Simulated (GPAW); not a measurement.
# ZrSe2 (P-3m1) in GPAW: dielectric tensor with LDA+U

Aim: the dielectric tensor of ZrSe2 with LDA+U.

All numbers are computed with GPAW 26.7.0; they aren't measurements. Logs are shortened: lines on timing, memory, paths and dates and some standing lists are left out, and cuts for length are marked. The log counts tension as positive stress, the text compression.

## Step 1: The structure

The structure is trigonal, space group P-3m1 (No. 164). Conventional cell: a = 3.798 Å, b = 3.798 Å, c = 6.192 Å, α = 90.00°, β = 90.00°, γ = 120.00°. Zr (site symmetry -3m) is surrounded by 6 Se at 2.68 Å. Se (site symmetry 3m) is surrounded by 3 Zr at 2.68 Å.

## Step 2: Dielectric tensor, LDA+U

Contents of run.py:

```python
import numpy as np
from ase.dft.bandgap import bandgap
from ase.io import read, write
from gpaw import GPAW, PW
from gpaw.response.df import DielectricFunction

atoms = read('ZrSe2.xyz')

calc = GPAW(mode=PW(400),
            xc='LDA',
            kpts={'size': (7, 7, 4), 'gamma': True},
            occupations={'name': 'fermi-dirac', 'width': 0.001},
            setups={'Zr': ':d,8.0'},
            nbands=24,
            convergence={'density': 1e-06},
            maxiter=150,
            txt='gpaw.txt')
atoms.calc = calc
energy = atoms.get_potential_energy()
calc.write('gs.gpw')
write('result.traj', atoms)
print(f'Energy: {energy:.6f} eV')
print('Fermi level:', round(calc.get_fermi_level(), 4), 'eV')
print(f'Gap: {bandgap(calc)[0]:.4f} eV, direct: {bandgap(calc, direct=True)[0]:.4f} eV')

for size in [(13, 13, 7)]:
    name = 'x'.join(str(n) for n in size)
    dense = calc.fixed_density(kpts={'size': size, 'gamma': True},
                               nbands=48, convergence={'bands': 42, 'eigenstates': 1e-7},
                               update_fermi_level=True, txt=f'dense-{name}.txt')
    dense.write(f'{name}.gpw', mode='all')
    df = DielectricFunction(f'{name}.gpw', frequencies=np.array([0.0]), hilbert=False, eta=0.001,
                            ecut=80, nbands=42, intraband=False, txt=f'df-{name}.txt')
    for xc in ['RPA']:
        for direction in ['x', 'y', 'z', [0, 1, 1], [1, 0, 1], [1, 1, 0]]:
            e0, e = df.get_macroscopic_dielectric_constant(xc=xc, direction=direction)
            print(f'{name} {xc} {direction}: {e0:.4f} without, {e:.4f} with local fields')
```

Contents of ZrSe2.xyz:

```xyz
3
Lattice="3.7980000000 0.0000000000 0.0000000000 -1.8990000000 3.2891644836 0.0000000000 0.0000000000 0.0000000000 6.1920000000" Properties=species:S:1:pos:R:3 pbc="T T T"
Zr     0.0000000000      0.0000000000      0.0000000000
Se     1.8990000002      1.0963881611      4.6440000000
Se    -0.0000000002      2.1927763225      1.5480000000
```

Potentials or basis: the program's PAW data sets (release 1.2.1) made for this functional, pw.

On the command line:

```console
$ OMP_NUM_THREADS=1 python run.py
```

gpaw.txt:

```text
__  _  _
 | _ |_)|_||  |
 |__||  | ||/\| - 26.7.0

Input parameters:
  mode=PW(ecut=400.0),
  convergence={'density': 1e-06},
  kpts=MonkhorstPack(size=(7, 7, 4), gamma=True),
  maxiter=150,
  nbands=24,
  occupations=Occupations(name='fermi-dirac', width=0.001),
  setups={'Zr': ':d,8.0'},
  xc=XC(name='LDA')

Diagonalizing LCAO Hamiltonian
Converting LCAO to pw mode

            Se

        Se

       Zr

Atoms  # Å, Bohr magnetons
|   | symbol |         x |        y |        z |    initial magnetic moments |
|---|--------|-----------|----------|----------|-----------------------------|
| 0 |     Zr |  0.000000 | 0.000000 | 0.000000 | ( 0.0000,  0.0000,  0.0000) |
| 1 |     Se |  1.899000 | 1.096388 | 4.644000 | ( 0.0000,  0.0000,  0.0000) |
| 2 |     Se | -0.000000 | 2.192776 | 1.548000 | ( 0.0000,  0.0000,  0.0000) |

Unit cell  # Å
| periodic |         x |        y |        z |  lengths |     angles |
|----------|-----------|----------|----------|----------|------------|
|      yes |  3.798000 | 0.000000 | 0.000000 | 3.798000 |  90.000000 |
|      yes | -1.899000 | 3.289164 | 0.000000 | 3.798000 |  90.000000 |
|      yes |  0.000000 | 0.000000 | 6.192000 | 6.192000 | 120.000000 |

Number of symmetries: 12
Symmetry operations  # r_c * U_cc + t_c -> r_c
|    | kind |            matrix            |
|----|------|------------------------------|
|  0 |  σ   |  1, 1, 0,  0,-1, 0,  0, 0, 1 |
|  1 |  S6  |  1, 1, 0, -1, 0, 0,  0, 0,-1 |
|  2 |  E   |  1, 0, 0,  0, 1, 0,  0, 0, 1 |
|  3 |  C2  |  1, 0, 0, -1,-1, 0,  0, 0,-1 |
|  4 |  C2  |  0, 1, 0,  1, 0, 0,  0, 0,-1 |
|  5 |  C3  |  0, 1, 0, -1,-1, 0,  0, 0, 1 |
|  6 |  S6  |  0,-1, 0,  1, 1, 0,  0, 0,-1 |
|  7 |  σ   |  0,-1, 0, -1, 0, 0,  0, 0, 1 |
|  8 |  σ   | -1, 0, 0,  1, 1, 0,  0, 0, 1 |
|  9 |  i   | -1, 0, 0,  0,-1, 0,  0, 0,-1 |
| 10 |  C3  | -1,-1, 0,  1, 0, 0,  0, 0, 1 |
| 11 |  C2  | -1,-1, 0,  0, 1, 0,  0, 0,-1 |

BZ-sampling:
  Number of BZ points: 196
  Number of IBZ points: 28

  Monkhorst-Pack size: [7, 7, 4]
  Monkhorst-Pack shift: [0.0, 0.0, 0.125]

K-points  # in reciprocal-cell coordinates
|     |                                coordinates |     weight |
|-----|--------------------------------------------|------------|
|   0 | (  0.00000000,   0.00000000,   0.00000000) | 0.00510204 |
|   1 | (  0.00000000,   0.00000000,   0.25000000) | 0.01020408 |
|   2 | (  0.00000000,   0.00000000,   0.50000000) | 0.00510204 |
|   3 | (  0.14285714,   0.00000000,  -0.25000000) | 0.03061224 |
|   4 | (  0.14285714,   0.00000000,   0.00000000) | 0.03061224 |
|   5 | (  0.14285714,   0.00000000,   0.25000000) | 0.03061224 |
|   6 | (  0.14285714,   0.00000000,   0.50000000) | 0.03061224 |
|   7 | (  0.28571429,  -0.14285714,   0.00000000) | 0.03061224 |
|   8 | (  0.28571429,  -0.14285714,   0.25000000) | 0.06122449 |
|   9 | (  0.28571429,  -0.14285714,   0.50000000) | 0.03061224 |
| ... |                                            |            |
|  27 | (  0.42857143,   0.42857143,   0.50000000) | 0.03061224 |

Plane wave coefficients: 1424
Cutoff: 400.0 eV

Spin-components: 1 (collinear spins)
Bands:           24
Projectors:      16
Spin-degeneracy: 2
Datatype:        complex128

Parallelization:
  kpt:    1
  domain: 1
  band:   1

Density:
  Valence electrons: 24.0
  Components: 1
  Grid points: [18 18 30]
  Charge: 0.0  # |e|

Potential:
  Grid points: [18 18 30]

species:
  Zr:
    name:    Zirconium
    Z:       40.0
    valence: 12
    core:    28
    charge:  0.0  # [|e|]
    Hubbard: {U: 8.0,  # eV
              l: 2,
              scale: True}
    compensation charges:
      type: gauss
      rc: 0.40  # [Å]
      lmax: 2
    cutoffs:
      filter: 2.39  # [Å]
      core: 1.59  # [Å]
    projectors
    | kind |    occ | energy [eV] | rcut [Å] |
    |------|--------|-------------|----------|
    |   4s |  2.000 |     -54.491 |    1.323 |
    |   5s |  2.000 |      -4.587 |    1.323 |
    |   4p |  6.000 |     -32.510 |    1.334 |
    |   5p |  0.000 |      -1.548 |    1.334 |
    |   4d |  2.000 |      -3.736 |    1.244 |
    |    d |        |      23.475 |    1.244 |

    Using partial waves for Zr as LCAO basis

  Se:
    name:    Selenium
    Z:       34.0
    valence: 6
    core:    28
    charge:  0.0  # [|e|]
    compensation charges:
      type: gauss
      rc: 0.27  # [Å]
      lmax: 2
    cutoffs:
      filter: 1.77  # [Å]
      core: 2.67  # [Å]
    projectors
    | kind |    occ | energy [eV] | rcut [Å] |
    |------|--------|-------------|----------|
    |   4s |  2.000 |     -17.472 |    0.847 |
    |   4p |  4.000 |      -6.656 |    1.005 |
    |    s |        |       9.739 |    0.847 |
    |    p |        |      20.555 |    1.005 |
    |    d |        |       0.000 |    0.847 |

    Using partial waves for Se as LCAO basis

Reference energy: -229820.909977  # eV

eigensolver:
  PPCG
  Converge bands: occupied
  niter=2

density mixing:
  MSR1-Mixer
  Pratt-step length: 0.05
  Maximum mixing coefficient: 0.75
  Old densities: 10
  SVD Regularization: 0.005
  Good broyden scale: 1.0
  Trust region scale: 1.0
  Backstep threshold: 4.0
  History deletion threshold: 6.0
  Fourier metric: weight=20.0, sigma=0.015

occupation numbers:
  Fermi-Dirac:
    width: 0.0010  # eV

poisson solver:
  ecut: 3200.0  # eV

xc functional:
  name: None

convergence criteria:
- Maximum integral of absolute [dens]ity change: 1e-06 electrons / valence electron
- Maximum [total energy] change in last 3 cyles: 0.0005 eV / valence electron
- Maximum integral of absolute [eigenst]ate change: 4e-08 eV^2 / valence electron
maximum number of iterations: 150

SCF iterations
|iter     | |      energy | eigst |  dens |
|---------|-|-------------|-------|-------|
|iter:   1| |  -16.485039 | -0.20 |       |
|iter:   2| |  -16.137469 | -1.95 | -0.94 |
|iter:   3| |  -15.092574 | -0.96 | -0.99 |
|iter:   4| |  -15.150935 | -2.51 | -1.58 |
|iter:   5| |  -15.188002 | -3.31 | -1.91 |
|iter:   6| |  -15.191782 | -3.94 | -2.46 |
|iter:   7| |  -15.194234c| -4.14 | -2.76 |
|iter:   8| |  -15.194706c| -4.78 | -3.28 |
|iter:   9| |  -15.194717c| -6.04 | -4.01 |
|iter:  10| |  -15.194717c| -7.62c| -4.55 |
|iter:  11| |  -15.194717c| -8.55c| -5.43 |
|iter:  12| |  -15.194717c| -8.83c| -6.32c|

Converged in 12 steps
Energy contributions relative to reference atoms: (reference = -229820.909977)

Energy contributions:
  Kinetic:          23.617338
  Coulomb:         -25.999922
  Zero:              0.143979
  External:          0.000000
  Xc:              -12.956112
  Entropy:          -0.000000
  Spinorbit:         0.000000
  ----------------------------
  Free energy:     -15.194717
  Extrapolated:    -15.194717

dipole moment: (-6.966365, -12.066098, -22.714971)  # |e|*Ang

Fermi level: 6.779
Eigenvalues  # (at kpt = [0.000, 0.000, 0.000])
| band index |      eig [eV] | occ [0-2] |
|------------|---------------|-----------|
|          0 |       -45.928 |     2.000 |
|        ... |               |           |
|          4 |        -7.665 |     2.000 |
|          5 |        -6.334 |     2.000 |
|          6 |         0.957 |     2.000 |
|          7 |         3.111 |     2.000 |
|          8 |         3.111 |     2.000 |
|          9 |         5.553 |     2.000 |
[... 8 lines left out ...]
|         18 |        10.511 |     0.000 |
|         19 |        14.196 |     0.000 |
|        ... |               |           |
|         23 |        19.014 |     0.000 |

Gap: 1.567 eV
Transition (v -> c):
  (s=0, k=0, n=11, [0.00, 0.00, 0.00]) -> (s=0, k=21, n=12, [0.43, 0.00, 0.50])
Direct/indirect transitions are different
Direct gap: 2.461 eV
Transition at: (s=0, k=10, n=11, [0.29, 0.00, -0.25])
# Writing to gs.gpw (mode='')
```

stdout:

```text
Energy: -15.194717 eV
Fermi level: 6.7792 eV
Gap: 1.5666 eV, direct: 2.4609 eV
13x13x7 RPA x: 9.0422 without, 7.9657 with local fields
13x13x7 RPA y: 9.0422 without, 7.9657 with local fields
13x13x7 RPA z: 7.2319 without, 4.9901 with local fields
13x13x7 RPA [0, 1, 1]: 8.1371 without, 6.4779 with local fields
13x13x7 RPA [1, 0, 1]: 8.1371 without, 6.4779 with local fields
13x13x7 RPA [1, 1, 0]: 9.0422 without, 7.9657 with local fields
```

It took 7.5 min on 1 thread of AMD EPYC, shared host; peak memory 0.48 GiB.

What came out:

* Free energy: -15.1947 eV
* Band gap on the k mesh: 1.57 eV, indirect (least direct gap 2.46 eV)
* Electronic dielectric tensor (diagonal): 7.97, 7.97, 4.99

Electronic dielectric tensor:
```
7.97 0.00 0.00
0.00 7.97 0.00
0.00 0.00 4.99
```

Caveat: the long-wavelength limit can be off by several per cent where d states take part; response on these states lacks terms of the Hamiltonian; an odd mesh through Γ misses points on the zone boundary, where band edges often lie.

## Step 3: Against experiment

Step 2. The gap isn't set beside the deposited one, since this odd mesh misses points on the zone boundary.
